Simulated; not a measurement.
**CsK₂SbF₆: what symmetry allows forces and stress to be**

```
CELL_PARAMETERS angstrom
0.00000 4.94392 4.94392
4.94392 0.00000 4.94392
4.94392 4.94392 0.00000
ATOMIC_POSITIONS crystal
K 0.75000 0.75000 0.75000
K 0.25000 0.25000 0.25000
Cs 0.50000 0.50000 0.50000
Sb 0.00000 0.00000 0.00000
F 0.81220 0.18780 0.18780
F 0.18780 0.18780 0.81220
F 0.18780 0.81220 0.81220
F 0.18780 0.81220 0.18780
F 0.81220 0.18780 0.81220
F 0.81220 0.81220 0.18780
```

The calculation used DFT PBE, scalar-relativistic, plane waves, PAW.

Settings: cutoff 420 eV, Γ-centred mesh 4×4×4 on the computed 10-atom cell, Gaussian smearing of 0.02 eV; no spin polarisation.

This distorted cell has space group Fm-3m, with 48 operations.

Q: Without a calculation: in which directions can each atom feel a force?

A: A force must be left unchanged by every operation that keeps its atom in place, so it lies in the space that those operations leave fixed. Atoms that the group maps onto each other feel forces of one size.
```json
{"atom": "K1", "site symmetry": "-43m", "operations at the site": "24", "equivalent to atom": "1", "allowed force (Cartesian)": "none"}
{"atom": "K2", "site symmetry": "-43m", "operations at the site": "24", "equivalent to atom": "1", "allowed force (Cartesian)": "none"}
{"atom": "Cs3", "site symmetry": "m-3m", "operations at the site": "48", "equivalent to atom": "3", "allowed force (Cartesian)": "none"}
{"atom": "Sb4", "site symmetry": "m-3m", "operations at the site": "48", "equivalent to atom": "4", "allowed force (Cartesian)": "none"}
{"atom": "F5", "site symmetry": "4m.m", "operations at the site": "8", "equivalent to atom": "5", "allowed force (Cartesian)": "along (1.00, 0.00, 0.00)"}
{"atom": "F6", "site symmetry": "4m.m", "operations at the site": "8", "equivalent to atom": "5", "allowed force (Cartesian)": "along (0.00, 0.00, 1.00)"}
{"atom": "F7", "site symmetry": "4m.m", "operations at the site": "8", "equivalent to atom": "5", "allowed force (Cartesian)": "along (1.00, 0.00, 0.00)"}
{"atom": "F8", "site symmetry": "4m.m", "operations at the site": "8", "equivalent to atom": "5", "allowed force (Cartesian)": "along (0.00, 1.00, 0.00)"}
{"atom": "F9", "site symmetry": "4m.m", "operations at the site": "8", "equivalent to atom": "5", "allowed force (Cartesian)": "along (0.00, 1.00, 0.00)"}
{"atom": "F10", "site symmetry": "4m.m", "operations at the site": "8", "equivalent to atom": "5", "allowed force (Cartesian)": "along (0.00, 0.00, 1.00)"}
```

That leaves 1 independent force component of 30. A relaxation in this cell that keeps the symmetry moves the atoms in these directions alone.

Q: And the stress tensor?

A: It must be invariant under the point group, which leaves 1 independent component: yz, xz, xy vanish; xx = yy, xx = zz, yy = zz.

Q: Do the computed values obey this?

A: Yes. Forces (eV/Å):
```
K1   0.000  0.000  0.000
K2   0.000  0.000  0.000
Cs3  0.000  0.000  0.000
Sb4  0.000  0.000  0.000
F5   4.754  0.000  0.000
F6   0.000  0.000  4.754
F7  -4.754  0.000  0.000
F8   0.000  4.754  0.000
F9   0.000 -4.754  0.000
F10  0.000  0.000 -4.754
```

Stress (GPa, compression positive, xx yy zz yz xz xy): 12.20 12.20 12.20 0.00 0.00 0.00. The program imposes the same operations on density, forces and stress, so this confirms the analysis and is no independent test of the calculation.

Timing: the PBE single point behind this (10 atoms in its input) took 7.5 s of wall time on 2 threads (processor not recorded). Launch command: `dft run input.yaml --threads 2 --pin off --max-ram 2662MiB --backend cpu --events-out ev --progress --plain --runs-dir out`. The program was a development build.
